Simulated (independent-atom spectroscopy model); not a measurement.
## Neutron scattering length density of HfSiTe

Material: HfSiTe, density 8.469 g/cm³ (from a cell in the Crystallography Open Database). Computed from tabulated neutron scattering lengths and cross sections; absorption goes as the wavelength, and magnetic scattering is left out. The compound holds a resonant absorber, so the scattering length and the 1/v rule are uncertain.

Input settings:

```yaml
task: "neutron"
elements: ["Hf", "Si", "Te"]
counts: [1, 1, 1]
density: 8.469   # g/cm^3
wavelength: 4.75   # A
hydrogen: "none present"
```

Wavelength 4.75 Å.

| Item | Value |
| --- | --- |
| Scattering length density | 2.69 × 10⁻⁶ Å⁻² |
| Critical q | 0.0116 Å⁻¹ |
| Absorption coefficient | 4.39 cm⁻¹ |
| Incoherent coefficient | 0.0411 cm⁻¹ |
| N × coherent cross section (no crystal structure) | 0.214 cm⁻¹ |
| 1/e length, absorption and incoherent | 2.26 mm |
| X-ray scattering length density at Cu Kα (rₑNΣf₁, Henke) | 56.8 × 10⁻⁶ Å⁻² |
